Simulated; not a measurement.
Input and command of a plane-wave DFT calculation:

```yaml
crystal:
  lattice:
    - [3.7079007428, 0.0, 0.0]
    - [0.0, 3.7079007428, 0.0]
    - [0.0, 0.0, 8.9699858214]
  atoms:
    - { symbol: Zr, position: [0.0, 0.5, 0.233603468] }
    - { symbol: Zr, position: [0.5, 0.0, 0.766396532] }
    - { symbol: Si, position: [0.0, 0.0, 0.0] }
    - { symbol: Si, position: [0.5, 0.5, 0.0] }
    - { symbol: Te, position: [0.0, 0.5, 0.6297344722] }
    - { symbol: Te, position: [0.5, 0.0, 0.3702655278] }
basis:
  ecutwfc: 420
kpoints:
  mp_grid: { grid: [8, 8, 4] }
hamiltonian:
  xc: pbe
  dispersion: d3bj
scf:
  occupations: { method: gaussian, width: 0.01 }
output:
  forces: true
  stress: true
  eigenvalues: true
  write_density: true
  write_potential: true
  elf: true
  volumetric_format: npy
relax:
  adjacent_minimum: "off"
  f_tol: 0.02
  max_steps: 70
  cell: { stress_tol: 0.1 }
```

```bash
dft run input.yaml --threads 2 --pin off --max-ram 5120MiB --backend cpu --events-out ev --progress --plain --runs-dir out
```

Processor: Intel(R) Xeon(R) Platinum 8488C (Sapphire Rapids), 2 threads, on a host shared with other jobs.

Task: How long does it run, and how much memory does it take?

Result: About 49 s on 2 threads of Intel(R) Xeon(R) Platinum 8488C (Sapphire Rapids), on a shared host, peak memory 0.57 GiB. It solves 39 bands at 45 k points (the mesh reduced by symmetry) with about 2431 plane waves (on the last cell), in 42 SCF iterations over 7 ionic steps.
